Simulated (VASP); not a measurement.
# SnS2 (Berndtite-2T) (P-3m1) in VASP: a series of runs

One crystal, SnS2 (Berndtite-2T), is run at these levels: PBE; tasks: single point.

Everything below comes from runs of VASP 6.6.1. Logs are shortened: lines on timing, memory, paths and dates and some standing lists are left out, and cuts for length are marked.

## 1. Starting point

Symmetry: P-3m1, No. 164, trigonal system. The conventional cell has a = 3.639 Å, b = 3.639 Å, c = 5.868 Å, α = 90.00°, β = 90.00°, γ = 120.00°. Sn (site symmetry -3m) is surrounded by 6 S at 2.56 Å. Around S (site symmetry 3m) lie 3 Sn at 2.56 Å.

## 2. Single point, PBE, spin-orbit coupling, no magnetisation

The input, INCAR:

```
SYSTEM = SnS2
ALGO     = Normal         ! electronic algorithm
EDIFF    = 1E-7           ! SCF threshold, eV
ENCUT    = 400            ! plane-wave cutoff, eV
GGA      = PE             ! functional
GGA_COMPAT= .FALSE.      
ISIF     = 2              ! what is computed and relaxed
ISMEAR   = 0              ! smearing method
LASPH    = .TRUE.         ! aspherical terms in the spheres
LCHARG   = .FALSE.        ! write CHGCAR
LORBIT   = 11             ! projections on sites
LREAL    = .FALSE.        ! projectors in reciprocal space
LSORBIT  = .TRUE.         ! spin-orbit coupling
LWAVE    = .FALSE.        ! write WAVECAR
MAGMOM   = 0 0 0 0 0 0 0 0 0 ! initial moments
NBANDS   = 42             ! bands
NELM     = 100            ! most SCF steps
PREC     = Normal         ! precision mode
SIGMA    = 0.02           ! smearing width, eV
```

The input, KPOINTS:

```
k-points
0
G
  7 7 4
  0 0 0
```

The input, POSCAR:

```
SnS2
1.0
    3.6390000000      0.0000000000      0.0000000000
   -1.8195000000      3.1514664444      0.0000000000
    0.0000000000      0.0000000000      5.8680000000
Sn S
1 2
Direct
    0.0000000000      0.0000000000      0.0000000000
    0.6666666667      0.3333333333      0.7500000000
    0.3333333333      0.6666666667      0.2500000000
```

Potentials or basis: VASP PAW PBE potentials, release 64 (Sn_d, S).

The run is started by

```
$ cat potpaw_PBE.64/Sn_d/POTCAR potpaw_PBE.64/S/POTCAR > POTCAR
$ mpirun -np 1 vasp_ncl > vasp.out
```

OUTCAR:

```text
SYSTEM = SnS2
   EDIFF = 1E-7
   ENCUT = 400
   GGA = PE
   ISIF = 2
   ISMEAR = 0
   LASPH = .TRUE.
   LORBIT = 11
   LREAL = .FALSE.
   LSORBIT = .TRUE.
   NELM = 100
   PREC = Normal

 Found     28 irreducible k-points:

 Following reciprocal coordinates:
            Coordinates               Weight
  0.000000  0.000000  0.000000      1.000000
  0.142857  0.000000  0.000000      6.000000
  0.285714  0.000000  0.000000      6.000000
  0.428571  0.000000  0.000000      6.000000
  0.142857  0.142857  0.000000      6.000000
  0.285714  0.142857  0.000000     12.000000
   k-points           NKPTS =     28   k-points in BZ     NKDIM =     28   number of bands    NBANDS=     42
   number of dos      NEDOS =    301   number of ions     NIONS =      3
   total plane-waves  NPLWV =   9720
   dimension x,y,z NGX =    18 NGY =   18 NGZ =   30
   dimension x,y,z NGXF=    36 NGYF=   36 NGZF=   60
   ions per type =               1   2
   NGX,Y,Z   is equivalent  to a cutoff of   8.22,  8.22,  8.50 a.u.
   NGXF,Y,Z  is equivalent  to a cutoff of  16.45, 16.45, 17.00 a.u.
 SYSTEM =  SnS2
   PREC   = normal    normal or accurate (medium, high low for compatibility)
   ISTART =      0    job   : 0-new  1-cont  2-samecut
   ICHARG =      2    charge: 1-file 2-atom 10-const
   ISPIN  =      1    spin polarized calculation?
   LNONCOLLINEAR =      T non collinear calculations
   LSORBIT =      T    spin-orbit coupling
   LASPH  =      T    aspherical Exc in radial PAW
   ENCUT  =  400.0 eV  29.40 Ry    5.42 a.u.   5.93  5.93  9.57*2*pi/ulx,y,z
   NELM   =    100;   NELMIN=  2; NELMDL= -5     # of ELM steps
   EDIFF  = 0.1E-06   stopping-criterion for ELM
   LREAL  =      F    real-space projection
   EDIFFG = 0.1E-05   stopping-criterion for IOM
   NSW    =      0    number of steps for IOM
   IBRION =     -1    ionic relax: 0-MD 1-quasi-New 2-CG
   NFREE  =      0    steps in history (QN), initial steepest desc. (CG)
   ISIF   =      2    stress and relaxation
   ISYM   =      2    0-nonsym 1-usesym 2-fastsym
   POTIM  = 0.5000    time-step for ionic-motion
   TEBEG  =    0.0;   TEEND  =   0.0 temperature during run
   PSTRESS=    0.0 pullay stress
   NELECT =      26.0000    total number of electrons
   NUPDOWN=      -1.0000    fix difference up-down
   EMIN   =  10.00;   EMAX   =-10.00  energy-range for DOS
   EFERMI =   0.00;   METHOD = LEGACY
   ISMEAR =     0;   SIGMA  =   0.02  broadening in eV -4-tet -1-fermi 0-gaus
   EFERMI_NEDOS =   21; number of points for ismear=-14 and -15
   IALGO  =     38    algorithm
   IMIX   =      4    mixing-type and parameters
     AMIX     =   0.40;   BMIX     =  1.00
     AMIX_MAG =   1.60;   BMIX_MAG =  1.00
  volume/ion in A,a.u.               =      22.43       151.38
  Fermi-wavevector in a.u.,A,eV,Ry     =   1.192352  2.253218 19.343434  1.421702
  Thomas-Fermi vector in A             =   2.328392
   LORBIT       =     11    0 simple, 1 ext, 2 COOP (PROOUT), +10 PAW based schemes
   GGA     = PE    functional components
   LHFCALC =     F    Hartree Fock is set to
   AEXX    =    0.0000 exact exchange contribution
[... 295 lines left out ...]
  energy-cutoff  :      400.00
  volume of cell :       67.30
      direct lattice vectors                 reciprocal lattice vectors
     3.639000000  0.000000000  0.000000000     0.274800769  0.158656298  0.000000000
    -1.819500000  3.151466444  0.000000000     0.000000000  0.317312596  0.000000000
     0.000000000  0.000000000  5.868000000     0.000000000  0.000000000  0.170415815

 POSITION                                       TOTAL-FORCE (eV/Angst)
 -----------------------------------------------------------------------------------
      0.00000      0.00000      0.00000         0.000000      0.000000      0.000000
      1.81950      1.05049      4.40100        -0.000000      0.000000     -0.239983
     -0.00000      2.10098      1.46700         0.000000     -0.000000      0.239983
 -----------------------------------------------------------------------------------
    total drift:                               -0.000000     -0.000000      0.000000

  FREE ENERGIE OF THE ION-ELECTRON SYSTEM (eV)
  ---------------------------------------------------
  free  energy   TOTEN  =       -13.1824114858 eV

  energy  without entropy=      -13.1824114858  energy(sigma->0) =      -13.18241149

 Spin-Orbit-Coupling matrix elements

 Ion:    1  E_soc:     -0.0864178
 l=   1
     0.0000000    -0.0084060    -0.0084525
    -0.0084060     0.0000000    -0.0084060
    -0.0084525    -0.0084060     0.0000000
 l=   2
     0.0000000    -0.0011908     0.0000000    -0.0011908    -0.0048117
    -0.0011908     0.0000000    -0.0035953    -0.0011790    -0.0011908
     0.0000000    -0.0035953     0.0000000    -0.0035953     0.0000000
    -0.0011908    -0.0011790    -0.0035953     0.0000000    -0.0011908
    -0.0048117    -0.0011908     0.0000000    -0.0011908     0.0000000
 l=   3
     0.0000000     0.0000000     0.0000000     0.0000000     0.0000000     0.0000000     0.0000000
     0.0000000     0.0000000     0.0000000     0.0000000     0.0000000     0.0000000     0.0000000
     0.0000000     0.0000000     0.0000000     0.0000000     0.0000000     0.0000000     0.0000000
     0.0000000     0.0000000     0.0000000     0.0000000     0.0000000     0.0000000     0.0000000
[... 29 lines left out ...]
 l=   2
     0.0000000     0.0000000     0.0000000     0.0000000     0.0000000
     0.0000000     0.0000000     0.0000000     0.0000000     0.0000000
     0.0000000     0.0000000     0.0000000     0.0000000     0.0000000
     0.0000000     0.0000000     0.0000000     0.0000000     0.0000000
     0.0000000     0.0000000     0.0000000     0.0000000     0.0000000
 l=   3
     0.0000000     0.0000000     0.0000000     0.0000000     0.0000000     0.0000000     0.0000000
     0.0000000     0.0000000     0.0000000     0.0000000     0.0000000     0.0000000     0.0000000
     0.0000000     0.0000000     0.0000000     0.0000000     0.0000000     0.0000000     0.0000000
     0.0000000     0.0000000     0.0000000     0.0000000     0.0000000     0.0000000     0.0000000
     0.0000000     0.0000000     0.0000000     0.0000000     0.0000000     0.0000000     0.0000000
     0.0000000     0.0000000     0.0000000     0.0000000     0.0000000     0.0000000     0.0000000
     0.0000000     0.0000000     0.0000000     0.0000000     0.0000000     0.0000000     0.0000000

 total charge

# of ion       s       p       d       tot
------------------------------------------
    1        1.018   1.058  10.152  12.228
    2        1.366   2.344   0.000   3.710
    3        1.366   2.344   0.000   3.710
--------------------------------------------------
tot          3.749   5.747  10.152  19.648

 magnetization (x)

# of ion       s       p       d       tot
------------------------------------------
    1        0.000   0.000   0.000   0.000
    2        0.000   0.000   0.000   0.000
    3        0.000   0.000   0.000   0.000
--------------------------------------------------
tot          0.000   0.000   0.000   0.000

 magnetization (y)

# of ion       s       p       d       tot
------------------------------------------
    1        0.000   0.000   0.000   0.000
    2        0.000  -0.000   0.000  -0.000
    3        0.000  -0.000   0.000  -0.000
--------------------------------------------------
tot          0.000  -0.000   0.000  -0.000

 magnetization (z)

# of ion       s       p       d       tot
------------------------------------------
    1        0.000   0.000   0.000   0.000
    2        0.000   0.000   0.000   0.000
    3        0.000   0.000   0.000   0.000
--------------------------------------------------
tot          0.000   0.000   0.000   0.000
```

OSZICAR:

```text
N       E                     dE             d eps       ncg     rms          rms(c)
DAV:   1     0.236293478433E+03    0.23629E+03   -0.98359E+03  2588   0.128E+03
DAV:   2     0.248594591780E+02   -0.21143E+03   -0.19847E+03  2384   0.405E+02
DAV:   3    -0.116675230465E+02   -0.36527E+02   -0.35521E+02  2814   0.139E+02
DAV:   4    -0.136233404025E+02   -0.19558E+01   -0.19453E+01  2856   0.363E+01
DAV:   5    -0.136844545695E+02   -0.61114E-01   -0.61082E-01  3342   0.635E+00    0.896E+00
DAV:   6    -0.132069347215E+02    0.47752E+00   -0.58076E-01  3448   0.100E+01    0.626E+00
DAV:   7    -0.131829845239E+02    0.23950E-01   -0.29513E-01  3096   0.336E+00    0.221E+00
DAV:   8    -0.131820185140E+02    0.96601E-03   -0.24915E-02  3344   0.160E+00    0.101E+00
DAV:   9    -0.131823273044E+02   -0.30879E-03   -0.25744E-03  2982   0.341E-01    0.295E-01
DAV:  10    -0.131823690985E+02   -0.41794E-04   -0.45552E-04  3328   0.220E-01    0.115E-01
DAV:  11    -0.131823885267E+02   -0.19428E-04   -0.20057E-04  2780   0.839E-02    0.375E-02
DAV:  12    -0.131824107484E+02   -0.22222E-04   -0.26738E-05  2560   0.403E-02    0.250E-02
DAV:  13    -0.131824107697E+02   -0.21271E-07   -0.15047E-06  3406   0.142E-02    0.116E-02
DAV:  14    -0.131824111871E+02   -0.41748E-06   -0.37420E-07  2536   0.513E-03    0.492E-03
DAV:  15    -0.131824114432E+02   -0.25611E-06   -0.39275E-07  2328   0.486E-03    0.194E-03
DAV:  16    -0.131824114858E+02   -0.42585E-07   -0.24880E-08  1986   0.124E-03
   1 F= -.13182411E+02 E0= -.13182411E+02  d E =-.246704E-29  mag=     0.0000    -0.0000    -0.0000
```

stdout:

```text
POSCAR found type information on POSCAR SnS
 POSCAR found :  2 types and       3 ions
 scaLAPACK will be used
 LDA part: xc-table for (Slater+PW92), standard interpolation
 POSCAR, INCAR and KPOINTS ok, starting setup
 FFT: planning ... GRIDC
 FFT: planning ... GRID_SOFT
 FFT: planning ... GRID
 WAVECAR not read
 entering main loop
```

It took 43 s on 1 thread of AMD EPYC 9R45 (Zen 5), shared host; peak memory 0.19 GiB.

The run converged, but some of its settings lie outside the range that counts as converged, so its numbers aren't taken as properties of the crystal.

What came out:

| Item | Value |
| --- | --- |
| Free energy | -13.1824 eV |
| Pressure | 4.2 GPa |
| Largest force | 0.240 eV/Å |
| Valence electrons inside the program's atomic spheres | Sn 12.23; S 3.71 |

Caveat: this functional lacks dispersion, which binds the layers, so the pressure and a relaxed spacing across them are unreliable.

## 3. Single point, PBE, spin-orbit coupling, no magnetisation

Edit INCAR of step 2 so:

```diff
@@ -8,3 +8,3 @@
 ISMEAR   = 0              ! smearing method
-LASPH    = .TRUE.         ! aspherical terms in the spheres
+LASPH    = .FALSE.        ! aspherical terms in the spheres
 LCHARG   = .FALSE.        ! write CHGCAR
@@ -17,3 +17,3 @@
 NELM     = 100            ! most SCF steps
-PREC     = Normal         ! precision mode
+PREC     = Accurate       ! precision mode
 SIGMA    = 0.02           ! smearing width, eV
```

KPOINTS is that of step 2.

POSCAR is that of step 2.

Potentials or basis: VASP PAW PBE potentials, release 64 (Sn_d, S).

The run is started by

```
$ cat potpaw_PBE.64/Sn_d/POTCAR potpaw_PBE.64/S/POTCAR > POTCAR
$ mpirun -np 1 vasp_ncl > vasp.out
```

OUTCAR:

```text
SYSTEM = SnS2
   EDIFF = 1E-7
   ENCUT = 400
   GGA = PE
   ISIF = 2
   ISMEAR = 0
   LASPH = .FALSE.
   LORBIT = 11
   LREAL = .FALSE.
   LSORBIT = .TRUE.
   NELM = 100
   PREC = Accurate

 Found     28 irreducible k-points:

 Following reciprocal coordinates:
            Coordinates               Weight
  0.000000  0.000000  0.000000      1.000000
  0.142857  0.000000  0.000000      6.000000
  0.285714  0.000000  0.000000      6.000000
  0.428571  0.000000  0.000000      6.000000
  0.142857  0.142857  0.000000      6.000000
  0.285714  0.142857  0.000000     12.000000
   k-points           NKPTS =     28   k-points in BZ     NKDIM =     28   number of bands    NBANDS=     42
   number of dos      NEDOS =    301   number of ions     NIONS =      3
   total plane-waves  NPLWV =  23040
   dimension x,y,z NGX =    24 NGY =   24 NGZ =   40
[... 414 lines left out ...]
     0.0000000     0.0000000     0.0000000     0.0000000     0.0000000     0.0000000     0.0000000
     0.0000000     0.0000000     0.0000000     0.0000000     0.0000000     0.0000000     0.0000000
     0.0000000     0.0000000     0.0000000     0.0000000     0.0000000     0.0000000     0.0000000

 total charge

# of ion       s       p       d       tot
------------------------------------------
    1        1.018   1.058  10.152  12.228
    2        1.366   2.344   0.000   3.710
    3        1.366   2.344   0.000   3.710
--------------------------------------------------
tot          3.749   5.746  10.152  19.648

 magnetization (x)

# of ion       s       p       d       tot
------------------------------------------
    1       -0.000   0.000  -0.000  -0.000
    2       -0.000   0.000   0.000  -0.000
    3        0.000   0.000   0.000   0.000
--------------------------------------------------
tot         -0.000   0.000  -0.000  -0.000

 magnetization (y)

# of ion       s       p       d       tot
------------------------------------------
    1        0.000   0.000   0.000   0.000
    2        0.000   0.000   0.000   0.000
    3        0.000   0.000   0.000   0.000
--------------------------------------------------
tot          0.000   0.000   0.000   0.000

 magnetization (z)

# of ion       s       p       d       tot
------------------------------------------
    1        0.000   0.000   0.000   0.000
    2        0.000   0.000   0.000   0.000
    3        0.000   0.000   0.000   0.000
--------------------------------------------------
tot          0.000   0.000   0.000   0.000
```

Run time: 74 s. Hardware: 1 thread of AMD EPYC 9R45 (Zen 5), shared host; peak memory 0.25 GiB.

The run converged, but some of its settings lie outside the range that counts as converged, so its numbers aren't taken as properties of the crystal.

Results:

| Property | Result |
| --- | --- |
| Free energy | -13.1785 eV |
| Pressure | 4.2 GPa |
| Largest force | 0.240 eV/Å |
| Valence electrons inside the program's atomic spheres | Sn 12.23; S 3.71 |

Caveat: this functional lacks dispersion, which binds the layers, so the pressure and a relaxed spacing across them are unreliable.

## 4. Single point, PBE, spin-orbit coupling, no magnetisation

Edit INCAR of step 3 so:

```diff
@@ -3,3 +3,3 @@
 EDIFF    = 1E-7           ! SCF threshold, eV
-ENCUT    = 400            ! plane-wave cutoff, eV
+ENCUT    = 520            ! plane-wave cutoff, eV
 GGA      = PE             ! functional
@@ -8,3 +8,3 @@
 ISMEAR   = 0              ! smearing method
-LASPH    = .FALSE.        ! aspherical terms in the spheres
+LASPH    = .TRUE.         ! aspherical terms in the spheres
 LCHARG   = .FALSE.        ! write CHGCAR
```

The input, KPOINTS:

```
k-points
0
G
  6 6 4
  0 0 0
```

POSCAR is that of step 3.

The run is started by

```
$ cat potpaw_PBE.64/Sn_d/POTCAR potpaw_PBE.64/S/POTCAR > POTCAR
$ mpirun -np 1 vasp_ncl > vasp.out
```

Wall time 1.7 min (1 thread of AMD EPYC 9R45 (Zen 5), shared host); peak memory 0.34 GiB.

These settings aren't checked as converged: the numbers below hold their error.

What came out:

```yaml
Free_energy: -13.1783 eV
Pressure: 4.2 GPa
Largest_force: 0.234 eV/Å
Valence_electrons_inside_the_program's_atomic_spheres: Sn 12.23; S 3.71
```

Caveat: this functional lacks dispersion, which binds the layers, so the pressure and a relaxed spacing across them are unreliable.

## 5. Single point, PBE, spin-orbit coupling, no magnetisation

Edit INCAR of step 4 so:

```diff
@@ -3,3 +3,3 @@
 EDIFF    = 1E-7           ! SCF threshold, eV
-ENCUT    = 520            ! plane-wave cutoff, eV
+ENCUT    = 460            ! plane-wave cutoff, eV
 GGA      = PE             ! functional
```

The input, KPOINTS:

```
k-points
0
G
  7 7 4
  0 0 0
```

POSCAR is that of step 4.

The run is started by

```
$ cat potpaw_PBE.64/Sn_d/POTCAR potpaw_PBE.64/S/POTCAR > POTCAR
$ mpirun -np 1 vasp_ncl > vasp.out
```

Run time: 1.8 min. Hardware: 1 thread of AMD EPYC 9R45 (Zen 5), shared host; peak memory 0.31 GiB.

The run converged, but some of its settings lie outside the range that counts as converged, so its numbers aren't taken as properties of the crystal.

What came out:

* Free energy: -13.1827 eV
* Pressure: 4.2 GPa
* Largest force: 0.239 eV/Å
* Valence electrons inside the program's atomic spheres: Sn 12.23; S 3.71

Caveat: this functional lacks dispersion, which binds the layers, so the pressure and a relaxed spacing across them are unreliable.

## 6. Single point, PBE, spin-orbit coupling, no magnetisation

Edit INCAR of step 5 so:

```diff
@@ -3,3 +3,3 @@
 EDIFF    = 1E-7           ! SCF threshold, eV
-ENCUT    = 460            ! plane-wave cutoff, eV
+ENCUT    = 650            ! plane-wave cutoff, eV
 GGA      = PE             ! functional
```

The input, KPOINTS:

```
k-points
0
G
  6 6 4
  0 0 0
```

POSCAR is that of step 5.

Potentials or basis: VASP PAW PBE potentials, release 64 (Sn_d, S).

The run is started by

```
$ cat potpaw_PBE.64/Sn_d/POTCAR potpaw_PBE.64/S/POTCAR > POTCAR
$ mpirun -np 1 vasp_ncl > vasp.out
```

Run time: 2.2 min. Hardware: 1 thread of AMD EPYC 9R45 (Zen 5), shared host; peak memory 0.41 GiB.

These settings aren't checked as converged: the numbers below hold their error.

What came out:

- Free energy: -13.1787 eV
- Pressure: 4.2 GPa
- Largest force: 0.234 eV/Å
- Valence electrons inside the program's atomic spheres: Sn 12.23; S 3.71

Caveat: this functional lacks dispersion, which binds the layers, so the pressure and a relaxed spacing across them are unreliable.
